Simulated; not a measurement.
# HF: single points about a listed cell

How do energy, forces, pressure and gap of HF change under random distortions, further strains and shifts, swapped elements, distortions that keep the symmetry? Each case is one self-consistent run.

Computed with an electronic-structure code (DFT PBEsol, scalar-relativistic, plane waves, PAW, unless a step's input says otherwise).

1 further run of the same task is left out (it didn't finish).

**1. The structure to begin with**

It takes space group Cmc2_1 (No. 36, orthorhombic). The conventional cell has a = 3.338 Å, b = 4.464 Å, c = 5.181 Å, α = 90.00°, β = 90.00°, γ = 90.00°. Around H (site symmetry m) lie 1 F at 0.95 Å. F (site symmetry m) has 1 H at 0.95 Å as nearest neighbours.

As a file:

```
H F
1.0
     1.66877   -2.23199    0.00000
     1.66877    2.23199    0.00000
     0.00000    0.00000    5.18096
H F
2 2
Direct
  0.55223 0.44777 0.45576
  0.44777 0.55223 0.95576
  0.74691 0.25309 0.38224
  0.25309 0.74691 0.88224
```

The structure comes from the Materials Project (structure only).

**2. A random distortion, cell strained**

What differs from the listed cell: strain xx, yy, zz, yz, xz, xy = +3.7, +2.9, +0.3, -1.3, -1.3, +0.9 %; atoms moved by 0.03 Å root mean square, at most 0.04 Å.

File input.yaml:

```yaml
crystal:
  lattice:
    - [1.7100295998, -2.2812838545, 0.0068314746]
    - [1.7515000112, 2.3122896011, -0.0506199994]
    - [-0.0679741952, -0.0666789552, 5.1969691664]
  atoms:
    - { symbol: H, position: [0.5540181189, 0.460004185, 0.4582326545] }
    - { symbol: H, position: [0.4557295567, 0.5585024825, 0.9521700715] }
    - { symbol: F, position: [0.7398460765, 0.2418110722, 0.3829405026] }
    - { symbol: F, position: [0.250406248, 0.7396822603, 0.8826567714] }
basis:
  ecutwfc: 420
kpoints:
  mp_grid: { grid: [8, 8, 6] }
hamiltonian:
  xc: pbesol
scf:
  occupations: { method: gaussian, width: 0.02 }
output:
  forces: true
  stress: true
  eigenvalues: true
```

Run with:

```bash
> dft run input.yaml --threads 1 --pin off --max-ram 1331MiB --backend cpu --events-out ev --progress --plain --runs-dir out
```

What it wrote, shortened:

```text
Warning: RAYON_NUM_THREADS=1 ignored (pool sized by the plan → 1); use --threads N
[...]
Pseudopotentials: kind: paw
Pseudopotential: H, paw, valence charge 1, recommended cutoff 420 eV (normal), H.paw
Pseudopotential: F, paw, valence charge 7, recommended cutoff 420 eV (normal), F.paw
Functional definition: PBEsol
[...]
Crystal: 4 atoms, lattice volume = 41.301 Å³
Basis set: ecut = 420 eV, 809 PW (Γ), exchange–correlation on 40×40×72 points (8 copies of the dense FFT grid, shifted against one another)
Bands: 12, of which v1, the nominal top of the filled ones, is band 8 counted from 1 (7 counted from 0)
Symmetry: 1 space group operations
Space group: P1 (ITA 1), of the structure as read, at distance tolerance 3.5e-5 Å
k-points: 196 of 384 (time reversal used)
[...]
SCF iter   1: F=—  HF=-1632.575798 eV  |F-HF|=—  |Δ(HF+E_count)|=         —  Δρ=7.92e-3  dr2=1.25e-2  ethr=1.77e-3  ⟨swp⟩=5.1  Hψ=12692  notcnv=0
[...]
SCF iter   6: F=-1632.572143 eV  HF=-1632.572143 eV  |F-HF|=5.69e-8  |Δ(HF+E_count)|=   2.34e-7  Δρ=2.10e-5  dr2=6.85e-8  ethr=6.25e-10  ⟨swp⟩=5.0  Hψ=10847  notcnv=0
[...]
SCF converged after 6 iterations
Free energy (F): -1632.572143 eV
[...]
E sigma→0 (E₀):  -1632.572143 eV
Fermi energy:    -0.876764 eV
[...]
--- Forces (eV/Å), atoms counted from 1 ---
  atom   1  H     -0.16185628    -1.94043305    -0.87630513
  atom   2  H     -0.01761717     0.83138443    -0.37428486
  atom   3  F      0.16686572     2.02077597     0.88318939
  atom   4  F      0.01261841    -0.91169051     0.36737767
[...]
--- Stress (GPa, compression-positive) ---
       -2.281061      -0.615167      -0.097278
       -0.615166     -12.260124      -1.774222
       -0.097278      -1.774212      -1.760255
  P = ⅓ Tr σ = -5.4338 GPa (-54.338 kbar)
--- Band table (eV; the first three rows and the last of 196) ---
  k-point 0: bands = ["-25.0440", "-24.6792", "-7.8086", "-7.3973", "-5.2623", "-4.3149", "-4.1844", "-4.0375", "2.2840", "6.1140", "9.5523", "14.7762"]
[...]
```

Run time: 8.9 s. Hardware: 1 thread of an Arm CPU, shared host; peak memory 0.37 GiB.

Sizes of the forces (eV/Å): H1 2.14, H2 0.91, F3 2.21, F4 0.98.

**3. A distortion that keeps the symmetry**

What differs from the listed cell: strain xx, yy, zz, yz, xz, xy = +3.4, -3.9, -1.4, +0.0, +0.0, +0.0 %; atoms moved by 0.10 Å root mean square, at most 0.13 Å.

File input.yaml:

```yaml
crystal:
  lattice:
    - [1.7248740474, -2.1455246299, 0.0]
    - [1.7248740474, 2.1455246299, 0.0]
    - [0.0, 0.0, 5.1083747504]
  atoms:
    - { symbol: H, position: [0.5791688304, 0.4208311696, 0.4650212167] }
    - { symbol: H, position: [0.4208311696, 0.5791688304, 0.9650212167] }
    - { symbol: F, position: [0.7537798365, 0.2462201635, 0.3729787833] }
    - { symbol: F, position: [0.2462201635, 0.7537798365, 0.8729787833] }
basis:
  ecutwfc: 420
kpoints:
  mp_grid: { grid: [8, 8, 6] }
hamiltonian:
  xc: pbesol
scf:
  occupations: { method: gaussian, width: 0.02 }
output:
  forces: true
  stress: true
  eigenvalues: true
```

Run with:

```bash
> dft run input.yaml --threads 1 --pin off --max-ram 1331MiB --backend cpu --events-out ev --progress --plain --runs-dir out
```

What it wrote, shortened:

```text
Warning: RAYON_NUM_THREADS=1 ignored (pool sized by the plan → 1); use --threads N
[...]
Pseudopotentials: kind: paw
Pseudopotential: H, paw, valence charge 1, recommended cutoff 420 eV (normal), H.paw
Pseudopotential: F, paw, valence charge 7, recommended cutoff 420 eV (normal), F.paw
Functional definition: PBEsol
[...]
Crystal: 4 atoms, lattice volume = 37.810 Å³
Basis set: ecut = 420 eV, 759 PW (Γ), exchange–correlation on 40×40×72 points (8 copies of the dense FFT grid, shifted against one another)
Bands: 12, of which v1, the nominal top of the filled ones, is band 8 counted from 1 (7 counted from 0)
Symmetry: 4 space group operations
Space group: Cmc21 (ITA 36), of the structure as read, at distance tolerance 3.4e-5 Å
k-points: 84 of 384 (time reversal used)
[...]
SCF iter   1: F=—  HF=-1632.427982 eV  |F-HF|=—  |Δ(HF+E_count)|=         —  Δρ=8.26e-3  dr2=1.08e-2  ethr=1.77e-3  ⟨swp⟩=6.0  Hψ=6179  notcnv=0
[...]
SCF iter   6: F=-1632.422428 eV  HF=-1632.422428 eV  |F-HF|=5.98e-11  |Δ(HF+E_count)|=   5.81e-8  Δρ=1.23e-6  dr2=2.72e-10  ethr=1.62e-10  ⟨swp⟩=2.3  Hψ=3536  notcnv=0
[...]
SCF converged after 6 iterations
Free energy (F): -1632.422428 eV
[...]
E sigma→0 (E₀):  -1632.422428 eV
Fermi energy:    -0.129008 eV
[...]
--- Forces (eV/Å), atoms counted from 1 ---
  atom   1  H      0.00000000     3.21855298     1.92745572
  atom   2  H      0.00000000    -3.21855298     1.92745572
  atom   3  F      0.00000000    -3.14261717    -1.92746287
  atom   4  F      0.00000000     3.14261717    -1.92746287
[...]
--- Stress (GPa, compression-positive) ---
       -0.341220       0.000000      -0.000000
        0.000000      21.094771       0.000000
       -0.000000       0.000000       7.338395
  P = ⅓ Tr σ = 9.3640 GPa (93.640 kbar)
--- Band table (eV; the first three rows and the last of 84) ---
  k-point 0: bands = ["-25.3615", "-25.0979", "-8.1934", "-7.5471", "-4.7694", "-3.9331", "-3.8734", "-3.6800", "3.4220", "8.1444", "10.4732", "17.2483"]
[...]
```

It took 4.1 s on 1 thread of an Arm CPU, shared host; peak memory 0.31 GiB.

**4. Substitution of an element, cell strained: F → Cl, first probe**

Against the listed cell: Cl takes all sites of F, and lengths are scaled by 1.307 as a first guess of the size; strain xx, yy, zz, yz, xz, xy = +3.3, +2.9, +1.6, +0.0, +0.0, +0.0 %; atoms moved by 0.25 Å root mean square, at most 0.30 Å.

File input.yaml:

```yaml
crystal:
  lattice:
    - [2.2530281848, -3.0000242517, 0.0]
    - [2.2530281848, 3.0000242517, 0.0]
    - [0.0, 0.0, 6.8777508935]
  atoms:
    - { symbol: H, position: [0.4987297048, 0.5012702952, 0.4201855513] }
    - { symbol: H, position: [0.5012702952, 0.4987297048, 0.9201855513] }
    - { symbol: Cl, position: [0.7464000601, 0.2535999399, 0.4178144487] }
    - { symbol: Cl, position: [0.2535999399, 0.7464000601, 0.9178144487] }
basis:
  ecutwfc: 420
kpoints:
  mp_grid: { grid: [6, 6, 4] }
hamiltonian:
  xc: pbesol
scf:
  occupations: { method: gaussian, width: 0.1 }
output:
  forces: true
  stress: true
  eigenvalues: true
```

Run with:

```bash
> dft run input.yaml --threads 1 --pin off --max-ram 1331MiB --backend cpu --events-out ev --progress --plain --runs-dir out
```

What it wrote, shortened:

```text
Warning: RAYON_NUM_THREADS=1 ignored (pool sized by the plan → 1); use --threads N
[...]
Pseudopotentials: kind: paw
Pseudopotential: H, paw, valence charge 1, recommended cutoff 420 eV (normal), H.paw
Pseudopotential: Cl, paw, valence charge 7, recommended cutoff 420 eV (normal), Cl.paw
Functional definition: PBEsol
[...]
Crystal: 4 atoms, lattice volume = 92.975 Å³
Basis set: ecut = 420 eV, 1819 PW (Γ), exchange–correlation on 54×54×96 points (8 copies of the dense FFT grid, shifted against one another)
Bands: 12, of which v1, the nominal top of the filled ones, is band 8 counted from 1 (7 counted from 0)
Symmetry: 4 space group operations
Space group: Cmc21 (ITA 36), of the structure as read, at distance tolerance 4.5e-5 Å
k-points: 39 of 144 (time reversal used)
[...]
SCF iter   1: F=—  HF=-2154.060080 eV  |F-HF|=—  |Δ(HF+E_count)|=         —  Δρ=3.67e-3  dr2=1.01e-2  ethr=1.77e-3  ⟨swp⟩=6.3  Hψ=3069  notcnv=0
[...]
SCF iter   6: F=-2154.057822 eV  HF=-2154.057822 eV  |F-HF|=1.34e-9  |Δ(HF+E_count)|=   3.53e-7  Δρ=2.17e-6  dr2=3.09e-9  ethr=6.25e-10  ⟨swp⟩=5.4  Hψ=2310  notcnv=0
[...]
SCF converged after 6 iterations
Free energy (F): -2154.057822 eV
[...]
E sigma→0 (E₀):  -2154.057822 eV
Fermi energy:    -0.440043 eV
[...]
--- Forces (eV/Å), atoms counted from 1 ---
  atom   1  H      0.00000000    -2.98360070    -0.03272898
  atom   2  H     -0.00000000     2.98360070    -0.03272898
  atom   3  Cl    -0.00000000     3.00269884     0.03272991
  atom   4  Cl     0.00000000    -3.00269884     0.03272991
[...]
--- Stress (GPa, compression-positive) ---
       -1.058572       0.000000       0.000000
        0.000000     -16.564844       0.000000
        0.000000       0.000000       0.002556
  P = ⅓ Tr σ = -5.8736 GPa (-58.736 kbar)
--- Band table (eV; the first three rows and the last of 39) ---
  k-point 0: bands = ["-15.9410", "-15.7961", "-5.3023", "-5.2239", "-3.7899", "-2.6988", "-2.6026", "-2.4875", "1.6074", "2.0959", "6.2285", "7.4735"]
[...]
```

Wall time 5 s (1 thread of an Arm CPU, shared host); peak memory 0.33 GiB.

**5. Substitution of an element, cell strained: F → Cl**

input.yaml, as its differences from that of step 4:

```diff
@@ -17,3 +17,3 @@
 scf:
-  occupations: { method: gaussian, width: 0.1 }
+  occupations: { method: gaussian, width: 0.02 }
 output:
```

Run with:

```bash
> dft run input.yaml --threads 1 --pin off --max-ram 1331MiB --backend cpu --events-out ev --progress --plain --runs-dir out
```

What it wrote, shortened:

```text
Warning: RAYON_NUM_THREADS=1 ignored (pool sized by the plan → 1); use --threads N
[...]
Pseudopotentials: kind: paw
Pseudopotential: H, paw, valence charge 1, recommended cutoff 420 eV (normal), H.paw
Pseudopotential: Cl, paw, valence charge 7, recommended cutoff 420 eV (normal), Cl.paw
Functional definition: PBEsol
[...]
Crystal: 4 atoms, lattice volume = 92.975 Å³
Basis set: ecut = 420 eV, 1819 PW (Γ), exchange–correlation on 54×54×96 points (8 copies of the dense FFT grid, shifted against one another)
Bands: 12, of which v1, the nominal top of the filled ones, is band 8 counted from 1 (7 counted from 0)
Symmetry: 4 space group operations
Space group: Cmc21 (ITA 36), of the structure as read, at distance tolerance 4.5e-5 Å
k-points: 39 of 144 (time reversal used)
[...]
SCF iter   1: F=—  HF=-2154.059520 eV  |F-HF|=—  |Δ(HF+E_count)|=         —  Δρ=3.63e-3  dr2=9.97e-3  ethr=1.77e-3  ⟨swp⟩=7.5  Hψ=3240  notcnv=0
[...]
SCF iter   6: F=-2154.057822 eV  HF=-2154.057822 eV  |F-HF|=3.07e-9  |Δ(HF+E_count)|=   4.65e-7  Δρ=2.04e-6  dr2=2.37e-9  ethr=6.25e-10  ⟨swp⟩=5.2  Hψ=2240  notcnv=0
[...]
SCF converged after 6 iterations
Free energy (F): -2154.057822 eV
[...]
E sigma→0 (E₀):  -2154.057822 eV
Fermi energy:    -0.440021 eV
[...]
--- Forces (eV/Å), atoms counted from 1 ---
  atom   1  H      0.00000000    -2.98358154    -0.03272873
  atom   2  H     -0.00000000     2.98358154    -0.03272873
  atom   3  Cl    -0.00000000     3.00267702     0.03272918
  atom   4  Cl     0.00000000    -3.00267702     0.03272918
[...]
--- Stress (GPa, compression-positive) ---
       -1.058589       0.000000       0.000000
        0.000000     -16.564829       0.000000
        0.000000       0.000000       0.002546
  P = ⅓ Tr σ = -5.8736 GPa (-58.736 kbar)
--- Band table (eV; the first three rows and the last of 39) ---
  k-point 0: bands = ["-15.9410", "-15.7961", "-5.3023", "-5.2239", "-3.7899", "-2.6988", "-2.6026", "-2.4875", "1.6075", "2.0959", "6.2285", "7.4735"]
[...]
```

Wall time 5.7 s (1 thread of an Arm CPU, shared host); peak memory 0.33 GiB.

(Part 1 of 2 ends here.)
